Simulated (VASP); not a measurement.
Input of a VASP 6.6.1 run:

Contents of INCAR:

```
SYSTEM = AgI
PREC = Accurate ; ENCUT = 520
EDIFF = 1E-6 ; ISMEAR = 0
SIGMA = 0.02 ; LREAL = .FALSE.
LASPH = .TRUE. ; NELM = 80
ALGO = Normal ; ISIF = 2
LWAVE = .FALSE. ; LCHARG = .FALSE.
LMAXMIX = 4 ; GGA = CA
```

The input KPOINTS:

```
Automatic mesh
0
G
  8 8 4
  0 0 0
```

File POSCAR:

```
AgI
1.0
    4.5900000000      0.0000000000      0.0000000000
   -2.2950000000      3.9750566034      0.0000000000
    0.0000000000      0.0000000000      7.5200000000
I Ag
2 2
Direct
    0.3333333333      0.6666666667      0.5000000000
    0.6666666667      0.3333333333      0.0000000000
    0.3333333333      0.6666666667      0.1300000000
    0.6666666667      0.3333333333      0.6300000000
```

Contents of KPOINTS_OPT:

```
path GMKGALHA,LM,KH
20
line-mode
reciprocal
 0.0000000000  0.0000000000  0.0000000000  G
 0.5000000000  0.0000000000  0.0000000000  M

 0.5000000000  0.0000000000  0.0000000000  M
 0.3333333333  0.3333333333  0.0000000000  K

 0.3333333333  0.3333333333  0.0000000000  K
 0.0000000000  0.0000000000  0.0000000000  G

 0.0000000000  0.0000000000  0.0000000000  G
 0.0000000000  0.0000000000  0.5000000000  A

 0.0000000000  0.0000000000  0.5000000000  A
 0.5000000000  0.0000000000  0.5000000000  L

 0.5000000000  0.0000000000  0.5000000000  L
 0.3333333333  0.3333333333  0.5000000000  H

 0.3333333333  0.3333333333  0.5000000000  H
 0.0000000000  0.0000000000  0.5000000000  A

 0.5000000000  0.0000000000  0.5000000000  L
 0.5000000000  0.0000000000  0.0000000000  M

 0.3333333333  0.3333333333  0.0000000000  K
 0.3333333333  0.3333333333  0.5000000000  H
```

Potentials or basis: VASP PAW LDA potentials, release 64 (I, Ag).

Run with:

```sh
$ cat potpaw_LDA.64/I/POTCAR potpaw_LDA.64/Ag/POTCAR > POTCAR
$ mpirun -np 1 vasp_std > vasp.out
```

Q: Predict the largest force.

A: 0.077 eV/Å.

Q: Predict the band gap along the path.

A: 1.12 eV, direct.

Q: Predict the band gap on the k mesh.

A: 1.12 eV, direct.

Q: Estimate the pressure.

A: -2.4 GPa.

Forces in eV/Å, atoms in the order of the input:
```
I    0.000  0.000  0.077
I    0.000  0.000  0.077
Ag   0.000  0.000 -0.077
Ag   0.000  0.000 -0.077
```

Caveat: spin-orbit coupling is left out, which moves the levels of the heavy elements. As with any semilocal functional, this LDA gap is likely too small.

Timing: the LDA band structure behind this (4 atoms in its input) took 5.7 min (wall time) on one MPI rank of AMD EPYC 7R13 (Zen 3). The host was shared with other jobs, which can slow a run.
